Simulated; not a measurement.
Relax this structure to zero stress and force, keeping its symmetry:

```cif
data_structure
_symmetry_space_group_name_H-M 'P2_1/m'
_symmetry_Int_Tables_number 11
_cell_length_a 4.9176
_cell_length_b 3.3789
_cell_length_c 8.6710
_cell_angle_alpha 90.000
_cell_angle_beta 97.216
_cell_angle_gamma 90.000
_cell_volume 142.94
loop_
_atom_site_label
_atom_site_type_symbol
_atom_site_symmetry_multiplicity
_atom_site_Wyckoff_symbol
_atom_site_fract_x
_atom_site_fract_y
_atom_site_fract_z
_atom_site_occupancy
Ti1 Ti 2 e 0.28399 0.25000 0.15483 1
S1 S 2 e 0.46602 0.25000 0.67507 1
S2 S 2 e 0.76209 0.25000 0.05178 1
S3 S 2 e 0.88159 0.25000 0.66931 1
```

All numbers below come from DFT PBE+D3(BJ), scalar-relativistic, plane waves, PAW.

Plane waves to 420 eV, a k mesh through Γ of 8×10×4 on the computed 8-atom cell and Gaussian smearing (0.01 eV); no spin polarisation.

Question: What does it relax to?

Answer: The volume falls by 0.06 Å³/atom to 17.81 Å³/atom, and the energy falls by 0.1 meV/atom. Final structure:
```cif
data_structure
_symmetry_space_group_name_H-M 'P2_1/m'
_symmetry_Int_Tables_number 11
_cell_length_a 4.9040
_cell_length_b 3.3730
_cell_length_c 8.6821
_cell_angle_alpha 90.000
_cell_angle_beta 97.188
_cell_angle_gamma 90.000
_cell_volume 142.48
loop_
_atom_site_label
_atom_site_type_symbol
_atom_site_symmetry_multiplicity
_atom_site_Wyckoff_symbol
_atom_site_fract_x
_atom_site_fract_y
_atom_site_fract_z
_atom_site_occupancy
Ti1 Ti 2 e 0.28409 0.25000 0.15506 1
S1 S 2 e 0.46499 0.25000 0.67492 1
S2 S 2 e 0.76202 0.25000 0.05164 1
S3 S 2 e 0.88209 0.25000 0.66902 1
```

Run time: a run of the PBE+D3(BJ) cell relaxation behind this (8 atoms in its input) needed 2.4 min of wall time on 2 threads of Arm Neoverse V1, with a peak memory of 0.71 GiB. The command was `dft run input.yaml --threads 2 --pin off --max-ram 5120MiB --backend cpu --events-out ev --progress --plain --runs-dir out`. The host was shared with other jobs. The program was a development build.
